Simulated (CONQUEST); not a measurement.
# GaAs (P6_3mc) in CONQUEST: reference runs

Reference runs on GaAs: the cell as given.

Program: CONQUEST 1.3. These are calculated values, not measurements. Logs are shortened: lines on timing, memory, paths and dates and some standing lists are left out, and cuts for length are marked.

**1. The structure**

Symmetry: P6_3mc, No. 186, hexagonal system. The conventional cell has a = 3.994 Å, b = 3.994 Å, c = 6.586 Å, α = 90.00°, β = 90.00°, γ = 120.00°. Around As (site symmetry 3m) lie 4 Ga at 2.45 to 2.46 Å. Ga (site symmetry 3m) has 4 As at 2.45 to 2.46 Å as nearest neighbours.

Measurements of this composition are mostly on another form, of space group No. 216.

**2. Single point, PBEsol**

Input file Conquest_input:

```
IO.Title GaAs
IO.Coordinates coords.dat
IO.FractionalAtomicCoords T
IO.Iprint 2
IO.Iprint_init 1
General.NumberOfSpecies 2
General.PseudopotentialType hamann
AtomMove.TypeOfRun static
AtomMove.FullStress T
Grid.GridCutoff 120
DM.SolutionMethod diagon
Diag.MPMesh T
Diag.GammaCentred T
Diag.MPMeshX 7
Diag.MPMeshY 4
Diag.MPMeshZ 4
Diag.kT 0.00183747
minE.SCTolerance 1e-6
SC.MaxIters 100
IO.AtomChargeOutput T
IO.DumpChargeDensity T
IO.DumpESPot T
%block ChemicalSpeciesLabel
1 74.920 As
2 69.720 Ga
%endblock
```

Input file coords.dat:

```
    7.5467921912     0.0000000000     0.0000000000
    0.0000000000    12.4459425960     0.0000000000
    0.0000000000     0.0000000000    13.0714275095
8
  0.0000000000   0.8740159000   0.3333333330 1 T T T
  0.5000000000   0.8740159000   0.8333333330 1 T T T
  0.0000000000   0.3740159000   0.6666666670 1 T T T
  0.5000000000   0.3740159000   0.1666666670 1 T T T
  0.0000000000   0.4999841000   0.3333333330 2 T T T
  0.5000000000   0.4999841000   0.8333333330 2 T T T
  0.0000000000   0.9999841000   0.6666666670 2 T T T
  0.5000000000   0.9999841000   0.1666666670 2 T T T
```

Potentials or basis: PseudoDojo NC PBEsol, DZP, grid cutoff 120 Ha.

Launch:

```
> OMP_NUM_THREADS=1 Conquest
```

The program printed:

```text
Simulation cell dimensions:     7.5468 a0 x    12.4459 a0 x    13.0714 a0

      Atomic coordinates (a0)
         Atom         X         Y         Z  Species
            1    0.0000   10.8780    4.3571        1
            2    3.7734   10.8780   10.8929        1
            3    0.0000    4.6550    8.7143        1
            4    3.7734    4.6550    2.1786        1
            5    0.0000    6.2228    4.3571        2
            6    3.7734    6.2228   10.8929        2
            7    0.0000   12.4457    8.7143        2
            8    3.7734   12.4457    2.1786        2

         Monkhorst-Pack mesh:   7 x   4 x   4 gamma-centred
        This calculation includes non-local pseudopotentials,
         with a maximum core radius of      7.96143864

    Job title: GaAs
    Job to be run: static calculation

[... 5 lines left out ...]
      Using Fermi-Dirac smearing

    Integration grid size:     40 x   64 x   72

    Integration grid spacing:  0.189 a0 x 0.194 a0 x 0.182 a0

    Number of species:  2
    --------------------------------------------------------
    |   #  mass (au)  Charge (e)  SF Rad (a0)  NSF  Label  |
    --------------------------------------------------------
    |   1     74.920      15.000        7.195   18  As     |
    |   2     69.720      13.000        8.168   18  Ga     |
    --------------------------------------------------------
          SCF tolerance:                 0.00000100
          SCF iterations:               100

    LibXC version:  6. 2. 2
    Using the GGA functional Perdew, Burke & Ernzerhof SOL
    Using the GGA functional Perdew, Burke & Ernzerhof SOL

           radial cut-off to be used is taken to be max PAO cut-off radius for this species:    6.879799

           greatest ang. mom. for making density from PAOs:  2

           radial cut-off to be used is taken to be max PAO cut-off radius for this species:    7.961439

           greatest ang. mom. for making density from PAOs:  2
    Minimum blocs/proc is     2880. Maximum blocs/proc is     2880
    set_atom_dens: In set_atomic_density, electrons :     112.000000000000
 matrix_size & matrix_size_padH =          144         144

    Screened ion int: energy:    -571.133812668979 Ha

    new_SC_potl: Starting.  Tolerance:  0.10000E-05

    PulayMixSC: Starting Pulay mixing, A_up =  0.500 A_dn =  0.500
    PulayMixSC: Spin non-polarised calculation.
          Harris-Foulkes Energy            :      -729.175713169142682 Ha
          GroundState Energy (E-(1/2)TS)   :      -729.175713369916480 Ha
          Free Energy (E-TS)               :      -729.175713570690277 Ha
          DFT Total Energy                 :      -729.114245723834642 Ha
          Total number of electrons        :       112.000000000007091
    PulayMixSC: Pulay iteration     1 residual:              0.12151E-02
          Harris-Foulkes Energy            :      -729.143006664575068 Ha
          GroundState Energy (E-(1/2)TS)   :      -729.143009231964811 Ha
          Free Energy (E-TS)               :      -729.143011799354554 Ha
          DFT Total Energy                 :      -729.140031860045724 Ha
          Total number of electrons        :       112.000047119976301
    PulayMixSC: Pulay iteration     2 residual:              0.43605E-03
          Harris-Foulkes Energy            :      -729.140799267049260 Ha
          GroundState Energy (E-(1/2)TS)   :      -729.140801712749635 Ha
          Free Energy (E-TS)               :      -729.140804158450123 Ha
          DFT Total Energy                 :      -729.140596588766925 Ha
          Total number of electrons        :       112.000077377303583
    PulayMixSC: Pulay iteration     3 residual:              0.14005E-03
          Harris-Foulkes Energy            :      -729.140636436012073 Ha
          GroundState Energy (E-(1/2)TS)   :      -729.140639138681877 Ha
          Free Energy (E-TS)               :      -729.140641841351680 Ha
          DFT Total Energy                 :      -729.140632211966704 Ha
          Total number of electrons        :       112.000091389417449
    PulayMixSC: Pulay iteration     4 residual:              0.27041E-04
          Harris-Foulkes Energy            :      -729.140633914155728 Ha
          GroundState Energy (E-(1/2)TS)   :      -729.140636593877957 Ha
          Free Energy (E-TS)               :      -729.140639273600073 Ha
          DFT Total Energy                 :      -729.140633777953440 Ha
          Total number of electrons        :       112.000093661443316
    PulayMixSC: Pulay iteration     5 residual:              0.34973E-05
          Harris-Foulkes Energy            :      -729.140633849725191 Ha
          GroundState Energy (E-(1/2)TS)   :      -729.140636523397120 Ha
          Free Energy (E-TS)               :      -729.140639197069163 Ha
          DFT Total Energy                 :      -729.140633846895184 Ha
          Total number of electrons        :       112.000093565411476
    PulayMixSC: Pulay iteration     6 residual:              0.28495E-06
    PulayMixSC: Reached SCF tolerance of  0.28495E-06 after      6 iterations
      | Number of electrons      =       112.000094
      |* band energy as 2Tr[K.H] =      -100.433250890039190 Ha
      |  screened ion-ion energy =      -571.133812668979431 Ha
      |  Ha correction           =         1.720051287628571 Ha
      |  XC correction           =       -59.293634854344646 Ha
      | GS Energy as E-(1/2)TS   =      -729.140636523397120 Ha
      | Free Energy as E-TS      =      -729.140639197069163 Ha
      |* Harris-Foulkes energy   =      -729.140633849725191 Ha
      |* DFT total energy        =      -729.140633846895184 Ha
      |  estimated accuracy      =        -0.000000002830006 Ha

    force: Forces on atoms (Ha/a0)
    force:  Atom   X              Y              Z
    force:     1  -0.0000000000  -0.0002619529   0.0000488368
    force:     2  -0.0000000000  -0.0002619529   0.0000488368
    force:     3  -0.0000000000  -0.0002619529  -0.0000488368
    force:     4  -0.0000000000  -0.0002619529  -0.0000488368
    force:     5  -0.0000000000   0.0004903463  -0.0000441155
    force:     6  -0.0000000000   0.0004903463  -0.0000441155
    force:     7  -0.0000000000   0.0004903463   0.0000441269
    force:     8  -0.0000000000   0.0004903463   0.0000441269

    force: Maximum force :        0.00049035(Ha/a0) on atom         5 in y direction
    force: Force Residual:        0.00039585 Ha/a0
    force: Total stress:         -0.65195066     0.00000000     0.00000000 GPa
                             0.00000000    -0.42769886     0.00000000
                             0.00000000     0.00000000    -0.34757971
    force: Average pressure:      0.47574308 GPa

    force: Finished force
    get_E_and_F: Change in energy during last step of electronic optimisation:  0.64431E-07

    BIBLIOGRAPHY: Please consider citing the following references in the conquest.bib file

    CONQUEST:         Bowler2002pt, Miyazaki2004, Nakata2020
    Basis:            Bowler2019
    DM:               Bowler:2006xr
    Pseudopotentials: Hamann2013, Bowler2019
    XC references from LibXC:
```

It took 2.6 min on 1 thread of Intel Xeon Platinum 8259CL at 2.50GHz (Skylake/Cascade Lake), shared host; peak memory 1.6 GiB.

Results:

| Item | Value |
| --- | --- |
| Free energy | -19840.9276 eV |
| Pressure | 0.5 GPa |
| Largest force | 0.025 eV/Å |
| Band gap on the k mesh | 0.46 eV |
| Mulliken charges | As -0.47; Ga +0.47 e |

Forces in eV/Å, atoms in the order of the input:
```
As   0.000 -0.013  0.003
As   0.000 -0.013  0.003
As   0.000 -0.013 -0.003
As   0.000 -0.013 -0.003
Ga   0.000  0.025 -0.002
Ga   0.000  0.025 -0.002
Ga   0.000  0.025  0.002
Ga   0.000  0.025  0.002
```

Levels at points of the mesh, in eV from the valence-band top:
```
           k point  band 54  band 55  band 56  band 57  band 58  band 59
(0.00, 0.00, 0.00)    -0.16     0.00     0.00     0.46     0.66     1.26
(0.00, 0.00, 0.50)    -1.07    -0.70    -0.70     1.70     1.70     2.39
(0.00, 0.50, 0.00)    -0.72    -0.72    -0.72     1.23     1.23     1.44
(0.00, 0.50, 0.50)    -1.55    -1.55    -1.55     2.07     2.07     2.07
```

Caveat: Mulliken charges move with the basis; the box holds several primitive cells, so bands are folded and the points are those of the box's own zone; an odd mesh through Γ misses points on the zone boundary, where band edges often lie; the basis of atomic orbitals isn't converged, which shifts pressures, moduli and gaps.
